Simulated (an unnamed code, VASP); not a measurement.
Fe in VASP and in the unnamed code

```
Fe
1.0
     2.46619    0.00000    0.00000
    -1.23309    2.13578    0.00000
     0.00000    0.00000    3.89249
Fe
2
Direct
  0.33333 0.66667 0.25000
  0.66667 0.33333 0.75000
```

Change from the starting cell: volume scaled by 1.04, crystal datasets.

Alike in both runs: task electric field gradients; functional PBEsol; k mesh 17 × 17 × 10; occupations fermi-dirac, width 0.08 eV; no spin polarisation.

|  | VASP | unnamed code |
| --- | --- | --- |
| version | VASP 6.6.1 | unnamed code |
| potentials or method | VASP PAW PBE potentials, release 64 (Fe), cutoff 520 eV | all-electron PAW with datasets made for the crystal, scalar-relativistic |

VASP gave:

```
pressure (GPa)                                                 : -12.9
largest component of the traceless stress (GPa)                : 0.15
Vzz of the field gradient on the site that differs most (V/Å²) : -7.6
```

Question: Estimate the unnamed code's values.

Answer: Pressure (GPa): -12.6; largest component of the traceless stress (GPa): 0.23; Vzz of the field gradient on the site that differs most (V/Å²): -4.4.

The unnamed code ran all-electron here, so the differences hold the error of VASP's frozen core and of both bases. The unnamed code warned: «printed_levels_off».

Caveats: the PAW data sets were made with another functional, which shifts forces and pressure a little (VASP); the run has no spin polarisation. Spin polarisation is off, so any magnetic state and its effect on volume and gap are missing.

Run times:

|  | VASP | unnamed code |
| --- | --- | --- |
| wall time | not given | 17 s |
| run on | 1 core | 1 thread |
| processor | Intel Xeon Platinum 8124M (Skylake/Cascade Lake) | Intel Xeon 6975P-C (Granite Rapids) |
| launch command | `mpirun -np 1 vasp_std > vasp.out` | `dft run input.yaml --threads 1 --pin off --max-ram 3072MiB --backend cpu --events-out ev --progress --plain --runs-dir out` |

Each time is that of a single run on a shared host, so it is rough. A run may also have computed things that aren't shown. The unnamed code was a development build.
